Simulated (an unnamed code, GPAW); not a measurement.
## A script for FeSe$_{2}$ (GLLB-SC)

These are simulated results from GPAW 26.7.0, not measurements. The cell began as a database structure and was relaxed with r2SCAN in plane waves (unnamed code). All runs are without spin polarisation, and a magnetic state may lie lower.

Space group Pnnm (No. 58), orthorhombic; conventional cell a = 4.783 Å, b = 5.759 Å, c = 3.583 Å, 16.45 Å³ an atom. Fe has 6 Se at 2.36–2.38 Å; Se has 3 Fe at 2.36–2.38 Å and 1 Se at 2.53 Å.

GLLB-SC is a model potential. Its fundamental gap is the Kohn-Sham gap plus a derivative discontinuity, which the script evaluates at the band edges among the listed k points. Its total energy isn't variational and serves nothing here.

run.py reads:

```python
import json
from ase import Atoms
from gpaw import GPAW, PW, FermiDirac

atoms = Atoms(['Fe', 'Fe', 'Se', 'Se', 'Se', 'Se'],
              cell=[[4.78256029, 0.0, 0.0], [0.0, 5.75934782, 0.0], [0.0, 0.0, 3.58294112]],
              scaled_positions=[[0.0, 0.0, 0.0], [0.5, 0.5, 0.5], [0.213399765, 0.369734943, 0.0], [0.786600235, 0.630265057, 0.0], [0.713399765, 0.130265057, 0.5], [0.286600235, 0.869734943, 0.5]],
              pbc=True)
calc = GPAW(mode=PW(400), xc='GLLBSC', kpts={'size': (4, 4, 6), 'gamma': True},
            occupations=FermiDirac(0.02), maxiter=100, legacy_gpaw=True, txt='gpaw.txt')
atoms.calc = calc
res = {'energy': atoms.get_potential_energy(force_consistent=True)}
res['electrons'] = calc.get_number_of_electrons()
res['k'] = calc.get_ibz_k_points().tolist()
res['levels'] = [calc.get_eigenvalues(kpt=i).tolist() for i in range(len(res['k']))]
points = [[0.0, 0.0, 0.0], [0.5, 0.0, 0.0], [0.5, 0.5, 0.0], [0.0, 0.5, 0.0], [0.0, 0.0, 0.5], [0.5, 0.0, 0.5], [0.5, 0.5, 0.5], [0.0, 0.5, 0.5], [0.369792, 0.0, 0.0], [0.0, -0.5, 0.375]]
bands = calc.fixed_density(kpts=points, symmetry='off', nbands=round(res['electrons']) // 2 + 6, convergence={'bands': -2}, txt='bands.txt')
res['points'] = [bands.get_eigenvalues(kpt=i).tolist() for i in range(len(points))]
homo, lumo = bands.get_homo_lumo()
potential = calc.hamiltonian.xc.response.calculate_discontinuity_potential(homo, lumo)
res['discontinuity'] = bands.hamiltonian.xc.response.calculate_discontinuity(potential)
json.dump(res, open('results.json', 'w'))
print('free energy (eV):', round(res['energy'], 5))
```

Command: `python run.py`.

The log gpaw.txt, trimmed of paths, versions and times, then the last line on the terminal. An iter line gives the energy in eV and the logarithms of the changes of orbitals (plane waves alone) and density (c: converged):

```
___ ___ ___ _ _ _
 |   |   |_  | | | |

 | | | | | . | | | |

 |__ |  _|___|_____|  26.7.0
 |___|_|

Input parameters:
  kpts: {gamma: True,
         size: (4, 4, 6)}
  maxiter: 100
  mode: {ecut: 400.0,
         name: pw}
  occupations: {fixmagmom: False,
                name: fermi-dirac,
                width: 0.02}
  xc: GLLBSC

System changes: positions, numbers, cell, pbc, initial_charges, initial_magmoms

Initialize ...

species:
  Fe:
    name:    Iron
    Z:       26.0
    valence: 8
    core:    18
    charge:  0.0  # [|e|]
    compensation charges:
      type: gauss
      rc: 0.33  # [Å]
      lmax: 2
    cutoffs:
      filter: 2.06  # [Å]
      core: 2.67  # [Å]
    projectors
    | kind |    occ | energy [eV] | rcut [Å] |

    |------|--------|-------------|----------|

    |   4s |  2.000 |      -7.979 |    1.164 |

    |   4p |  0.000 |      -3.655 |    1.058 |

    |   3d |  6.000 |     -10.122 |    1.058 |

    |    s |        |      19.233 |    1.164 |

    |    p |        |      23.557 |    1.058 |

    |    d |        |      17.090 |    1.058 |

    Using partial waves for Fe as LCAO basis

  Se:
    name:    Selenium
    Z:       34.0
    valence: 6
    core:    28
    charge:  0.0  # [|e|]
    compensation charges:
      type: gauss
      rc: 0.27  # [Å]
      lmax: 2
    cutoffs:
      filter: 1.77  # [Å]
      core: 2.61  # [Å]
    projectors
    | kind |    occ | energy [eV] | rcut [Å] |

    |------|--------|-------------|----------|

    |   4s |  2.000 |     -19.929 |    0.847 |

    |   4p |  4.000 |      -9.440 |    1.005 |

    |    s |        |       7.282 |    0.847 |

    |    p |        |      17.771 |    1.005 |

    |    d |        |       0.000 |    0.847 |

    Using partial waves for Se as LCAO basis

Reference energy: -333404.652408  # eV

Spin-paired calculation

Convergence criteria:
 Maximum [total energy] change in last 3 cyles: 0.0005 eV / valence electron
 Maximum integral of absolute [dens]ity change: 0.0001 electrons / valence electron
 Maximum integral of absolute [eigenst]ate change: 4e-08 eV^2 / valence electron
 Maximum number of scf [iter]ations: 100
 (Square brackets indicate name in SCF output, whereas a 'c' in
 the SCF output indicates the quantity has converged.)

Symmetries present (total): 4

  ( 1  0  0)  ( 1  0  0)  (-1  0  0)  (-1  0  0)
  ( 0  1  0)  ( 0  1  0)  ( 0 -1  0)  ( 0 -1  0)
  ( 0  0  1)  ( 0  0 -1)  ( 0  0  1)  ( 0  0 -1)

96 k-points: 4 x 4 x 6 Monkhorst-Pack grid + [1/8,1/8,1/12]
40 k-points in the irreducible part of the Brillouin zone
       k-points in crystal coordinates                weights
   0:     0.00000000    0.00000000    0.00000000          1/96
   1:     0.00000000    0.00000000    0.16666667          2/96
   2:     0.00000000    0.00000000    0.33333333          2/96
   3:     0.00000000    0.00000000    0.50000000          1/96
   4:     0.00000000    0.25000000    0.00000000          2/96
   5:     0.00000000    0.25000000    0.16666667          4/96
   6:     0.00000000    0.25000000    0.33333333          4/96
   7:     0.00000000    0.25000000    0.50000000          2/96
   8:     0.00000000    0.50000000    0.00000000          1/96
   9:     0.00000000    0.50000000    0.16666667          2/96
          ...
  39:     0.50000000    0.50000000    0.50000000          1/96

Wave functions: Plane wave expansion
  Cutoff energy: 400.000 eV
  Number of coefficients (min, max): 1780, 1812
  Pulay-stress correction: 0.000000 eV/Ang^3 (de/decut=0.000000)
  Using FFTW library
  ScaLapack parameters: grid=1x1, blocksize=None
  Wavefunction extrapolation:
    Improved wavefunction reuse through dual PAW basis

Occupation numbers: Fermi-Dirac:
  width: 0.0200  # eV

Eigensolver
   Davidson(niter=2)

Densities:
  Coarse grid: 24*27*18 grid
  Fine grid: 48*54*36 grid
  Total Charge: 0.000000

Density mixing:
  Method: separate
  Backend: msr1
  Linear mixing parameter: 0.05
  old densities: 10
  Width of damping distribution: 1.1
  Damping of long wavelength oscillations: 20

Hamiltonian:
  XC and Coulomb potentials evaluated on a 48*54*36 grid
  Using the GLLBSC Exchange-Correlation functional
  External potential:
    NoExternalPotential

XC parameters: GLLBSC functional being used consists of
  -----------------------------------------------------------------------
  | Weight | Module     | Description                                   |

  -----------------------------------------------------------------------
  |  1.000 | SCREENING  | GGA_X_PBE_SOL with 2 nearest neighbor stencil |

  |  1.000 | RESPONSE   | eps=0.0500 eV                                 |

  |  1.000 | XC         | GGA_C_PBE_SOL with 2 nearest neighbor stencil |

  -----------------------------------------------------------------------

Total number of cores used: 1

Number of atoms: 6
Number of atomic orbitals: 34
Number of bands in calculation: 28
Number of valence electrons: 40
Bands to converge: occupied

... initialized

Initializing position-dependent things.

Density initialized from atomic densities
Creating initial wave functions:
  28 bands from LCAO basis set

     .-----------.
    /|           |

   / |           |

  /  |  Se       |

 *   .---Fe------.
 |  /     Se Se /
 | /           /
 |/  Se       /
 Fe----------*
Positions:
   0 Fe     0.000000    0.000000    0.000000    ( 0.0000,  0.0000,  0.0000)
   1 Fe     2.391280    2.879674    1.791471    ( 0.0000,  0.0000,  0.0000)
   2 Se     1.020597    2.129432    0.000000    ( 0.0000,  0.0000,  0.0000)
   3 Se     3.761963    3.629916    0.000000    ( 0.0000,  0.0000,  0.0000)
   4 Se     3.411877    0.750242    1.791471    ( 0.0000,  0.0000,  0.0000)
   5 Se     1.370683    5.009106    1.791471    ( 0.0000,  0.0000,  0.0000)

Unit cell:
           periodic     x           y           z      points  spacing
  1. axis:    yes    4.782560    0.000000    0.000000    24     0.1993
  2. axis:    yes    0.000000    5.759348    0.000000    27     0.2133
  3. axis:    yes    0.000000    0.000000    3.582941    18     0.1991

  Lengths:   4.782560   5.759348   3.582941
  Angles:   90.000000  90.000000  90.000000

Effective grid spacing dv^(1/3) = 0.2038

iter:   1   -37.407546
iter:   2   -45.988719   -0.81  -0.98
iter:   3   -49.202251   -1.74  -0.87
iter:   4   -98.690442   -0.66  -0.84
iter:   5  -113.178998   -1.75  -0.76
iter:   6   -47.960895   +0.36  -0.60
iter:   7   -38.549924   -0.65  -0.75
iter:   8   -39.885820   -0.88  -1.19
iter:   9   -36.496181   -1.32  -1.20
iter:  10   -36.058882   -1.78  -1.28
iter:  11   -36.644703   -1.58  -1.31
iter:  12   -36.723942   -1.35  -1.34
iter:  13   -37.344349   -1.72  -1.67
iter:  14   -39.532811   -1.76  -1.59
iter:  15   -36.272001   -1.19  -1.51
iter:  16   -37.343053   -1.31  -1.99
iter:  17   -36.434566   -1.96  -1.91
iter:  18   -36.360958   -2.31  -1.99
iter:  19   -36.460208   -2.37  -2.62
iter:  20   -36.393923   -3.28  -2.55
iter:  21   -36.358351   -3.61  -2.47
iter:  22   -36.338953   -3.81  -2.45
iter:  23   -36.331201   -4.48  -2.86
iter:  24   -36.332196c  -4.75  -3.17
iter:  25   -36.332827c  -5.19  -3.48
iter:  26   -36.331774c  -5.45  -3.64
iter:  27   -36.330965c  -5.22  -3.57
iter:  28   -36.330602c  -5.80  -3.93
iter:  29   -36.330436c  -6.65  -3.86
iter:  30   -36.331437c  -6.48  -3.81
iter:  31   -36.331736c  -6.60  -4.24c
iter:  32   -36.331532c  -7.36  -4.21c
iter:  33   -36.331354c  -7.47c -4.54c

Converged after 33 iterations.

Energy contributions relative to reference atoms: (reference = -333404.652408)

Kinetic:       +134.979187
Potential:     -122.005735
External:        +0.000000
XC:             -50.810776
Entropy (-ST):   -0.000000
Local:           +1.505970
SIC:             +0.000000
--------------------------
Free energy:    -36.331354
Extrapolated:   -36.331354

GLLBSC response reference energy: 7.72733 eV (from HOMO)

Showing only first 2 kpts
 Kpt  Band  Eigenvalues  Occupancy
  0    18      7.15795    2.00000
  0    19      7.34982    2.00000
  0    20      8.94709    0.00000
  0    21      9.32515    0.00000

  1    18      7.41154    2.00000
  1    19      7.49903    2.00000
  1    20      9.11153    0.00000
  1    21      9.25684    0.00000

Fermi level: 8.11293

Gap: 0.799 eV
Transition (v -> c):
  (s=0, k=16, n=19, [0.25, 0.00, 0.00]) -> (s=0, k=11, n=20, [0.00, 0.50, 0.50])
Direct/indirect transitions are different
Direct gap: 1.362 eV
Transition at: (s=0, k=20, n=19, [0.25, 0.25, 0.00])

free energy (eV): -36.33135
```

The gap in the log is over the mesh alone; results.json adds the listed points. GLLB-SC gives a gap of 0.86 eV (0.657 eV Kohn-Sham over the listed points plus 0.204 eV discontinuity). On the same cell, plane-wave PBE (unnamed code, 6×4×8 k points and the special points) gives a gap of 0.34 eV and r2SCAN a gap of 0.79 eV; on shared hosts these took about 19 and 50 core-seconds on the 6-atom cell. Semilocal gaps usually lie below measured ones.

Spin-orbit coupling is left out.
